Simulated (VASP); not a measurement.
Wanted: the native input for a VASP 6.6.1 run.

```
Task                   : single point
Functional             : PBE
Potentials or basis    : VASP PAW PBE potentials, release 64 (Zn, Se, S)
Cutoff                 : 520 eV
k mesh                 : 8 × 8 × 6
Occupations            : gaussian, width 0.02 eV
Spin                   : no spin polarisation
Dipole correction      : no
Further INCAR settings : ALGO = Fast; EDIFF = 1e-07; NBANDS = 26
```

The structure of Zn2SeS lies in POSCAR:

```
Zn2SeS
1.0
    3.9502839374      0.0000000000      0.0000000000
    0.0000000000      3.9502839374      0.0000000000
    0.0000000000      0.0000000000      5.4190696760
Zn Se S
2 1 1
Direct
    0.5000000000      0.0000000000      0.7634730645
    0.0000000000      0.5000000000      0.2365269355
    0.0000000000      0.0000000000      0.5000000000
    0.5000000000      0.5000000000      0.0000000000
```

The cell comes from a database or a generator and needn't be the stable form of this composition.

One way to write it, as run:

INCAR

```
SYSTEM = Zn2SeS
PREC = Accurate ; ENCUT = 520
EDIFF = 1E-7 ; ISMEAR = 0
SIGMA = 0.02 ; LREAL = .False.
LASPH = .True. ; NELM = 100
ALGO = Fast ; ISIF = 2
LWAVE = .False. ; LCHARG = .False.
GGA = PE ; NBANDS = 26
```

KPOINTS

```
regular mesh
0
Gamma
  8 8 6
  0 0 0
```

Potentials or basis: VASP PAW PBE potentials, release 64 (Zn, Se, S).

Run with:

```sh
$ cat potpaw_PBE.64/Zn/POTCAR potpaw_PBE.64/Se/POTCAR potpaw_PBE.64/S/POTCAR > POTCAR
$ mpirun -np 1 vasp_std > vasp.out
```

Results of the run:

```json
{
  "Pressure": "2.3 GPa",
  "Largest force": "0.011 eV/Å",
  "Band gap on the k mesh": "1.60 eV, direct"
}
```

Run time: 87 s on 1 thread of Intel(R) Xeon(R) Platinum 8559C (Emerald Rapids), with other jobs on the host, peak memory 0.27 GiB.
